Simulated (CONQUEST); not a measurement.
**GaP under changes of volume**

One of the cells (20.240 Å³/atom); the others are scaled copies at fixed shape and fractional positions:

```
Ga P
1.0
     3.85409    0.00000    0.00000
     0.00000    3.85409    0.00000
     0.00000    0.00000    5.45050
Ga P
2 2
Direct
  0.00000 0.00000 0.00000
  0.50000 0.50000 0.50000
  0.00000 0.50000 0.25000
  0.50000 0.00000 0.75000
```

```yaml
Program: CONQUEST 1.3
Functional: PBE
Potentials_or_basis: PseudoDojo NC PBE, SZ, grid of 36 × 36 × 60 points
k_mesh: 7 × 7 × 5
Occupations: fermi-dirac, width 0.05 eV
Spin: no spin polarisation
```

```tsv
volume (Å³/atom)	energy over the lowest point (meV/atom)	pressure (GPa)	gap on the mesh (eV)
19.026	141.42	16.1	2.77
19.431	103.99	13.6	2.55
19.836	?	?	?
20.240	46.79	9.1	2.12
20.645	26.86	6.9	1.92
21.050	11.50	5.4	1.73
21.455	0.00	3.8	1.55
```

Task: What does the run at 19.836 Å³/atom give?

Result: Energy over the lowest point 72.62 meV/atom; pressure 11.3 GPa; gap on the mesh 2.33 eV.

Worked out: A Birch-Murnaghan fit of order 3 (a polynomial in V^(-2/3)) to the other rows has no minimum within the range. It gives 72.50 meV/atom at 19.836 Å³/atom, against the run's 72.62, and -dE/dV = 11.2 GPa, against 11.3. A straight line through the other rows of the gap, of slope -10.2 eV per unit of ln V, gives 2.34 eV, against the run's 2.33.

Energies are extrapolated to zero smearing.

Caveats: the atomic basis is small; an odd mesh through Γ misses points on the zone boundary, where band edges often lie; the basis of atomic orbitals isn't converged, which shifts pressures, moduli and gaps; the run breaks the cell's symmetry a little (some runs). Spin-orbit coupling on Ga is left out.

Cost: 7 timed runs behind this (PBE equation of state) took 12 to 21 s of wall time each (median 15 s), on one thread of Intel Xeon Platinum 8488C (Sapphire Rapids). Launch command: `Conquest`. The hosts were shared with other jobs.
